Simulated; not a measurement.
Space group Fm-3m (No. 225). a = 4.210 Å, b = 4.210 Å, c = 4.210 Å, α = 90.00°, β = 90.00°, γ = 90.00°
```json
{"atom": "V", "site": "4a", "symmetry": "m-3m", "x": "0.0000", "y": "0.0000", "z": "0.0000"}
{"atom": "H", "site": "8c", "symmetry": "-43m", "x": "0.2500", "y": "0.7500", "z": "0.7500"}
```

Equation of state of this VH2 structure (not necessarily the ground state), with shape and atoms relaxed at each volume where symmetry leaves them free. It has no gap at any of these volumes. These are results of an electronic-structure code, DFT PBE, scalar-relativistic, plane waves, PAW, not measurements.

Settings: cutoff 420 eV, Γ-centred mesh 16×16×16 on the computed 3-atom cell, Gaussian smearing of 0.10 eV; no spin polarisation.

```json
{"V (Å³/atom)": "5.472", "E − E(largest V) (meV/atom)": "30.79", "P (GPa)": "28.80"}
{"V (Å³/atom)": "5.659", "E − E(largest V) (meV/atom)": "2.65", "P (GPa)": "19.86"}
{"V (Å³/atom)": "5.846", "E − E(largest V) (meV/atom)": "-15.85", "P (GPa)": "12.20"}
{"V (Å³/atom)": "6.032", "E − E(largest V) (meV/atom)": "-26.07", "P (GPa)": "5.62"}
{"V (Å³/atom)": "6.219", "E − E(largest V) (meV/atom)": "-29.19", "P (GPa)": "-0.03"}
{"V (Å³/atom)": "6.405", "E − E(largest V) (meV/atom)": "-26.20", "P (GPa)": "-4.90"}
{"V (Å³/atom)": "6.592", "E − E(largest V) (meV/atom)": "-17.94", "P (GPa)": "-9.08"}
{"V (Å³/atom)": "6.841", "E − E(largest V) (meV/atom)": "0.00", "P (GPa)": "-13.78"}
```

Question: Fit a third-order Birch–Murnaghan equation to E(V).

Answer: V0 = 6.22 Å³/atom, B0 = 175 GPa, B0' = 4.0.

Wall-clock times with 3 atoms in the input, where recorded: PBE single point (7 runs), 1.2 to 1.6 s each on one thread (processor not recorded); PBE cell relaxation, 1.7 s on 4 threads of AMD EPYC 9R45 (Zen 5). Launch command of the longest: `dft run input.yaml --threads 4 --pin off --max-ram 9216MiB --backend cpu --events-out ev --progress --plain --runs-dir out`. The times give a sense of scale, and aren't a controlled comparison. Some hosts were shared with other jobs. The program was a development build.
